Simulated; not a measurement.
The system is MnPt3.

```xyz
4
Lattice="3.9000 0.0000 0.0000 0.0000 3.9000 0.0000 0.0000 0.0000 3.9000" Properties=species:S:1:pos:R:3 pbc="T T T"
Pt    1.9500    1.9500    0.0000
Pt    1.9500    0.0000    1.9500
Pt    0.0000    1.9500    1.9500
Mn    0.0000    0.0000    0.0000
```

Alike in all runs: program unnamed; functional PBE; potentials or basis built-in PAW; cutoff 420 eV (not typed: the program's choice for these potentials); k mesh 6 × 6 × 6; occupations fermi-dirac, width 0.05 eV.

Problem. Only the start or the spin constraint differs. Which run ends lowest in energy?
A. collinear spin, ferromagnetic start of up to 6 μB; fixed moment 6
B. collinear spin, ferromagnetic start of up to 5 μB; fixed moment 5
C. collinear spin, ferromagnetic start of up to 3 μB; fixed moment 3
D. collinear spin, ferromagnetic start of up to 1 μB; fixed moment 1
E. collinear spin, ferromagnetic start of up to 2 μB; fixed moment 2
F. collinear spin, ferromagnetic start of up to 4 μB; fixed moment 4

Solution. F.

```csv
start,free energy over the lowest (meV/atom),net moment (μB),site or absolute moments (μB),gap
"collinear spin, ferromagnetic start of up to 1 μB; fixed moment 1",274.6,1.00,Pt -0.29; Mn +1.88,-
"collinear spin, ferromagnetic start of up to 3 μB; fixed moment 3",38.9,3.00,Pt -0.21; Mn +3.67,-
"collinear spin, program default start; fixed moment 0",357.4,0.00,-,-
"collinear spin, ferromagnetic start of up to 2 μB; fixed moment 2",172.1,2.00,Pt -0.28; Mn +2.89,-
"collinear spin, ferromagnetic start of up to 4 μB; fixed moment 4",0.0,4.00,Pt +0.08; Mn +3.75,-
"collinear spin, ferromagnetic start of up to 8 μB; fixed moment 8",659.6,8.00,Pt +1.04; Mn +4.28,-
"collinear spin, ferromagnetic start of up to 6 μB; fixed moment 6",103.3,6.00,Pt +0.61; Mn +3.97,-
"collinear spin, ferromagnetic start of up to 5 μB; fixed moment 5",15.1,5.00,Pt +0.39; Mn +3.80,-
```

All polarised runs hold their moment fixed, so the table maps the energy against it. A still lower state may exist.

Caveats: the total moment is fixed, so each spin has its own Fermi level.

Cost: 8 timed runs behind this (PBE single point; inputs of 4 atoms) needed 2.6 to 5.8 s of wall time each (median 3.8 s), on 2 threads of Arm Neoverse V2. Launch command: `dft run input.yaml --threads 2 --pin off --max-ram 5632MiB --backend cpu --events-out ev --progress --plain --runs-dir out`. The hosts were shared with other jobs. The program was a development build.
